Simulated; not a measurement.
## ZrAl₃ (I4/mmm), ideal shear of a crystal plane

These are results of DFT PBE, scalar-relativistic, plane waves, PAW, not measurements. Cutoff 420 eV, Γ-centred 10×10×3 k-points, Gaussian smearing of 0.15 eV. No spin polarisation. Energies are free energies at this smearing, counted from the undisturbed cell; pressure is positive in compression.

The starting cell (relaxed at this level):

```
Zr Al
1.0
    -4.01724    0.00000    0.00000
     0.00000   -4.01724    0.00000
     0.00000    0.00000   17.31509
Zr Al
4 12
Cartesian
  0.0000 0.0000 11.7410
  -2.0086 -2.0086 3.0834
  0.0000 0.0000 7.6294
  -2.0086 -2.0086 16.2869
  0.0000 -2.0086 9.6852
  -2.0086 0.0000 1.0277
  -2.0086 0.0000 9.6852
  0.0000 -2.0086 1.0277
  -2.0086 0.0000 5.3564
  0.0000 -2.0086 14.0140
  0.0000 -2.0086 5.3564
  -2.0086 0.0000 14.0140
  -2.0086 -2.0086 7.5155
  0.0000 0.0000 16.1731
  -2.0086 -2.0086 11.8549
  0.0000 0.0000 3.1973
```

The cut lies on the cell's a–b face, a (0 0 1) plane (indices in the standard cell, whose axes needn't be the Cartesian ones shown) of area 16.14 Å², between layers 2.06 Å apart. Vector c is tilted by f times 1·a − 1·b (length 5.681 Å) with the atoms' Cartesian places fixed: one unrelaxed fault a cell. The traction is dγ/du, the slope of γ against the slip u in Å. Some rows repeat others by symmetry and weren't run.

| f | γ (mJ/m²) | traction (GPa) |
| --- | --- | --- |
| 0.0000 | 0 | 0.0 |
| 0.0833 | 459 | 18.1 |
| 0.1667 | 1458 | 20.2 |
| 0.2500 | 2074 | 4.4 |
| 0.3333 | 1809 | -15.7 |
| 0.4167 | 923 | -17.1 |
| 0.5000 | 483 | 0.0 |
| 0.5833 | 923 | 17.1 |
| 0.6667 | 1809 | 15.7 |
| 0.7500 | 2074 | -4.4 |
| 0.8333 | 1458 | -20.2 |
| 0.9167 | 459 | -18.1 |

Question: Read off the first barrier and the stress needed to climb it, and compare with Frenkel's sinusoid.

Answer: The traction changes sign between f = 0.250 and 0.333, so by linear interpolation the first maximum lies at f = 0.268, a slip of 1.52 Å, with γ ≈ 2097 mJ/m², which stands in for the unstable fault energy γ_us, and the steepest sampled slope before it is 20.2 GPa. A sinusoid γ = γ_us sin²(πu/λ) with its maximum there has λ = 3.05 Å and a largest slope πγ_us/λ = 21.6 GPa (1 mJ/m² per Å = 0.01 GPa).

Question: Is there a metastable fault on this line?

Answer: The samples dip to a local minimum of 483 mJ/m² at f = 0.500. If it survives relaxation and slip across the line, it is a planar fault that lets a dislocation split into partials, more widely the lower its energy (an antiphase boundary, where the slip puts unlike atoms in each other's places).

The cut is rigid; relaxing the faces lowers these energies and usually the stresses.

In a metal these slopes depend on the k mesh and the smearing.

Cost: 7 runs of about 11 core-minutes in all, on Arm Neoverse V2 (shared hosts).